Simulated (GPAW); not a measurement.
Runs of GPAW 26.7.0 on ZnS. It takes space group F-43m (No. 216, cubic). Conventional cell: a = 5.404 Å, b = 5.404 Å, c = 5.404 Å, α = 90.00°, β = 90.00°, γ = 90.00°. Zn (site symmetry -43m) has 4 S at 2.34 Å as nearest neighbours. S (site symmetry -43m) is surrounded by 4 Zn at 2.34 Å. 

```tsv
task	level	potentials or basis	cell	k mesh	cutoff (eV)	smearing	optimizer	fmax	max steps	convergence	supercell	gap on the mesh (eV)	pressure (GPa)	V0 of scaled cells (Å³/atom)	relaxed volume (Å³/atom)	B0 (GPa)
relaxation of cell and atoms	PBE	GPAW PAW data sets (gpaw-data 1.2.1), pw	relaxed	9 × 9 × 9	600	fermi-dirac 0.05 eV	BFGS	0.02 eV/Å	100	density=1e-05 forces=0.0001	-	(a)	0.0	-	20.16	-
phonons	r2SCAN	GPAW PAW data sets (gpaw-data 1.2.1), newer versions, pw	relaxed	9 × 9 × 9	510	fermi-dirac 0.05 eV	-	-	-	density=1e-06 eigenstates=1e-09	1 × 1 × 1	2.74	0.0	-	-	-
relaxation of cell and atoms	LDA	the program's PAW data sets (release 1.2.1) made for this functional, pw	relaxed	9 × 9 × 9	600	fermi-dirac 0.05 eV	BFGS	0.05 eV/Å	100	density=1e-05 forces=0.0001	-	2.17	0.4	-	18.40	-
band structure	SCAN	GPAW PAW data sets (gpaw-data 1.2.1), pw	as given	7 × 7 × 7	600	fermi-dirac 0.05 eV	-	-	-	-	-	(b)	-1.5	-	-	-
band structure	r2SCAN	GPAW PAW data sets (gpaw-data 1.2.1), pw	as given	7 × 7 × 7	600	fermi-dirac 0.05 eV	-	-	-	-	-	2.67	-1.1	-	-	-
equation of state	PBEsol	PAW data sets generated in the run's folder for this functional, pw	as given	9 × 9 × 9	600	fermi-dirac 0.05 eV	-	-	-	-	-	-	-	19.22	-	79
equation of state	PBE	GPAW PAW data sets (gpaw-data 1.2.1), pw	as given	7 × 7 × 7	600	fermi-dirac 0.05 eV	-	-	-	-	-	-	-	(c)	-	70
equation of state	vdW-DF-cx	GPAW PAW data sets (gpaw-data 1.2.1), pw	as given	7 × 7 × 7	600	fermi-dirac 0.05 eV	-	-	-	-	-	-	-	19.86	-	73
band structure	rSCAN	GPAW PAW data sets (gpaw-data 1.2.1), pw	as given	7 × 7 × 7	600	fermi-dirac 0.05 eV	-	-	-	-	-	2.65	-1.2	-	-	-
relaxation of cell and atoms	revPBE+D3(BJ)	the program's PAW data sets (release 1.2.1) made for this functional, pw	relaxed	9 × 9 × 9	600	fermi-dirac 0.05 eV	LBFGS	0.05 eV/Å	40	density=1e-05 forces=0.0001	-	2.34	0.1	-	19.20	-
band structure	SOGGA	PAW data sets generated in the run's folder for this functional, pw	as given	7 × 7 × 7	600	fermi-dirac 0.05 eV	-	-	-	-	-	1.96	-2.2	-	-	-
single point	PBEsol	PAW data sets generated in the run's folder for this functional, pw	as given	9 × 9 × 9	600	gaussian 0.1 eV	-	-	-	-	-	1.97	-2.0	-	-	-
```

Alike in all rows: no spin polarisation.

**Question.** Fill in the values left out.

**Answer.** (a) 2.01; (b) 2.60; (c) 20.18.

Caveats: an odd mesh through Γ misses points on the zone boundary, where band edges often lie (some runs); the PAW data sets were made with another functional, which shifts forces and pressure a little (some runs); the real-space grid changes only in steps as the cell moves (some runs); the cutoff is short for stress and forces, so pressures can be off by a GPa or more (some runs); the LO-TO splitting is left out (some runs).

Not every run made on this cell is shown here.

Timing: 12 timed runs behind this needed 20 s to 9.2 min of wall time each (median 63 s), on one thread of various AMD EPYC, Arm Neoverse and Intel Xeon processors. For example: PBEsol single point (2 atoms), 20 s; SOGGA band structure (2 atoms), 47 s; PBE cell relaxation (2 atoms), 56 s; rSCAN band structure (2 atoms), 75 s; r2SCAN band structure (2 atoms), 1.8 min; r2SCAN phonon run, 9.2 min. Each time covers all that its run computed. The hosts were shared with other jobs.
